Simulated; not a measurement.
Task: a check of forces and pressure against finite differences of TiPbO3 (distorted cell), with the DFT code, driven from Python. Give the script and its output. Level of theory (first run): PBE, PAW, cutoff 540 eV, 3×3×3 k-points, fixed occupations.

```xyz
5
Lattice="3.8130 -0.0654 0.0198 -0.0654 3.9048 -0.0039 0.0210 -0.0041 4.2690" Properties=species:S:1:pos:R:3 pbc="T T T"
Ti    1.8206    1.9914    2.2153
Pb    3.7994    0.0922    0.1533
O     1.7269    1.9401    0.4196
O     1.6046    3.8648    2.7435
O     0.0302    1.8207    2.7634
```

`run_fdcheck.py`
```python
'''Do the forces of TiPbO3 match the slope of the free energy, distorted.'''

import dft as az
import numpy as np

VECTORS = np.array([
    [3.81301, -0.06545, 0.01977],
    [-0.06545, 3.90482, -0.00388],
    [0.02104, -0.00412, 4.26898],
])
SITES = [
    ('Ti', (0.48351, 0.51864, 0.51717)),
    ('Pb', (0.99696, 0.04035, 0.03132)),
    ('O', (0.46103, 0.50468, 0.09661)),
    ('O', (0.43442, 0.99771, 0.64156)),
    ('O', (0.01237, 0.46716, 0.64769)),
]


def build(cell):
    crystal = az.Crystal(lattice=az.Lattice.of(cell))
    for symbol, position in SITES:
        crystal = crystal.atom(symbol, position)
    return crystal

def solve(crystal):
    return (
        crystal.calculation()
        .functional('pbe')
        .occupations('fixed')  # no smearing
        .basis(540, xc_grid=2)  # cutoff of the orbital basis
        .kpoints(3, 3, 3)  # the mesh must be finer for metals
        .scf(tolerance=1e-09)
        .forces()
        .stress()
        .run(threads=1)
    ).report


centre = solve(build(VECTORS))
start = build(VECTORS)
# central difference: F = -(E(+h) - E(-h)) / 2h
print(f'force on atom 2 along x: analytic {centre["forces_ev_ang"][2][0]:.4f} eV/A')
for h in (0.004, 0.016):
    shift = np.eye(3)[0] * h @ np.linalg.inv(VECTORS)
    plus, minus = (solve(start.move(2, to=np.array(SITES[2][1]) + sign * shift))['lagrangian_ev'] for sign in (1, -1))
    print(f'  step {h} A: numerical {-(plus - minus) / (2 * h):.4f} eV/A')
# P = -dF/dV; the difference feels the change of the plane-wave count with the cell
volume = abs(np.linalg.det(VECTORS))
larger, smaller = (solve(build(VECTORS * (1 + sign * 0.005) ** (1 / 3)))['lagrangian_ev'] for sign in (1, -1))
numerical = -(larger - smaller) / (0.01 * volume) * 160.21766
print(f'pressure: analytic {np.trace(centre["stress_gpa"]) / 3:.3f}, numerical {numerical:.3f} GPa')
```

```console
$ python run_fdcheck.py
DeckWarning: output.stress: scf.convergence.dr2_threshold = 1e-9 eV is looser than the 5e-10 eV advised for a printed stress (1e-10 eV for each atom of the cell: 5). What an SCF threshold leaves in a stress goes as its square root, and in the free energy as the threshold itself, and one threshold admits the most on a [...]
force on atom 2 along x: analytic 0.5666 eV/A
  step 0.004 A: numerical 0.5666 eV/A
  step 0.016 A: numerical 0.5667 eV/A
pressure: analytic 3.827, numerical 3.831 GPa
```
(Warnings from the package without file and line, shortened.)

What to keep in mind:
- Spin is left out of this run.
- The k-point mesh is coarse, and energy and stress weren't tested for convergence.
- Pressure is positive in compression.
- Spin-orbit coupling, which matters for elements this heavy, is left out.
- The cell is a database structure, distorted on purpose.
- The central difference errs as the square of the step, so the shorter step is the fairer test; what remains comes from the finite grid and the SCF threshold.
- It ran for 30 s on 1 thread of Arm Neoverse V1 (shared host), peak memory 0.4 GiB.

(Lines on the test bed's own set-up are left out of the output.)
